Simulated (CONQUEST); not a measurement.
## TiS2 under changes of volume

One of the cells (19.139 Å³/atom); the others are scaled copies at fixed shape and fractional positions:

```xyz
6
Lattice="3.4120 0.0000 0.0000 0.0000 5.6950 0.0000 0.0000 0.0000 5.9098" Properties=species:S:1:pos:R:3 pbc="T T T"
Ti    0.0000    0.0000    0.0000
Ti    1.7060    0.0000    2.9549
S     0.0000    4.2713    1.9699
S     1.7060    4.2713    4.9248
S     0.0000    1.4238    3.9398
S     1.7060    1.4238    0.9850
```

| Quantity | Value |
| --- | --- |
| Program | CONQUEST 1.3 |
| Functional | LDA |
| Potentials or basis | PseudoDojo NC LDA, DZP, grid of 36 × 60 × 64 points |
| k mesh | 8 × 5 × 5 |
| Occupations | fermi-dirac, width 0.05 eV |
| Spin | no spin polarisation |

```tsv
volume (Å³/atom)	energy over the lowest point (meV/atom)	pressure (GPa)	largest force (eV/Å)
17.991	0.00	0.6	0.520
18.374	1.23	-1.6	0.260
18.756	7.75	-3.8	0.016
19.139	19.19	-5.7	0.215
19.522	34.82	-7.3	0.415
19.905	54.10	-8.8	0.614
20.287	?	?	?
```

Problem. What does the run at 20.287 Å³/atom give?

Solution. Energy over the lowest point 76.87 meV/atom; pressure -10.2 GPa; largest force 0.798 eV/Å.

Worked out: A Birch-Murnaghan fit of order 3 (a polynomial in V^(-2/3)) to the other rows has its minimum at 18.10 Å³/atom with B0 = V·E''(V) = 118 GPa and B' = 5.0 at fixed shape and positions, which overstates the stiffness. It gives 76.61 meV/atom at 20.287 Å³/atom, against the run's 76.87, and -dE/dV = -10.1 GPa, against -10.2.

Energies are extrapolated to zero smearing.

Caveats: the basis of atomic orbitals isn't converged, which shifts pressures, moduli and gaps.

Run times: 7 timed runs behind this (LDA equation of state) needed 55 to 62 s of wall time each (median 58 s), on one thread of AMD EPYC 9R45 (Zen 5). Launch command: `OMP_NUM_THREADS=1 Conquest`. The hosts were shared with other jobs, which can slow a run.
